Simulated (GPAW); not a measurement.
Crystal: Zn.

```
Zn
1.0
     2.67000    0.00000    0.00000
    -1.33500    2.31229    0.00000
     0.00000    0.00000    4.96600
Zn
2
Direct
  0.66667 0.33333 0.75000
  0.33333 0.66667 0.25000
```

```yaml
Program: GPAW 26.7.0
Task: relaxation of cell and atoms
Functional: PBEsol
Dispersion: D3(BJ)
Potentials_or_basis: PAW data sets generated in the run's folder for this functional
Cutoff: 600 eV
Basis: pw
k_mesh: 10 × 10 × 5
Occupations: fermi-dirac, width 0.05 eV
Spin: no spin polarisation
```

At the start: pressure -9.8 GPa; volume 15.33 Å³/atom.

Question: How do energy, volume and symmetry change on relaxing?

Answer: Over 8 steps the energy falls by 61.7 meV/atom and the volume is 13.49 Å³/atom (-12.0 %); space group P6_3/mmc (No. 194, to 0.05 Å).

The path:
| step | energy change (eV) | largest force (eV/Å) | pressure (GPa) | volume (Å³) |
| --- | --- | --- | --- | --- |
| 1 | 0.0000 | 0.0000 | -9.76 | 30.66 |
| 2 | -0.0350 | 0.0000 | -8.58 | 30.05 |
| 3 | -0.1151 | 0.0000 | 2.51 | 26.56 |
| 4 | -0.1209 | 0.0000 | -0.51 | 27.26 |
| 5 | -0.1215 | 0.0000 | -0.24 | 27.18 |
| 6 | -0.1232 | 0.0000 | 0.38 | 26.94 |
| 7 | -0.1234 | 0.0000 | 0.22 | 26.95 |
| 8 | -0.1234 | 0.0000 | 0.02 | 26.97 |

Final structure:
```yaml
crystal:
  lattice:
    - [2.57130, 0.00000, 0.00000]
    - [-1.28565, 2.22681, 0.00000]
    - [0.00000, 0.00000, 4.71063]
  atoms:
    - { symbol: Zn, position: [0.66667, 0.33333, 0.75000] }
    - { symbol: Zn, position: [0.33333, 0.66667, 0.25000] }
```

Caveat: the real-space grid changes only in steps as the cell moves; pairwise dispersion overbinds metals, which lowers pressure and volume.

Time and hardware: the PBEsol+D3(BJ) cell relaxation behind this (2 atoms in its input) took 4.8 min of wall time on one thread of Intel Xeon at 2.5 GHz (Skylake/Cascade Lake). The host was shared, so the time is rough.
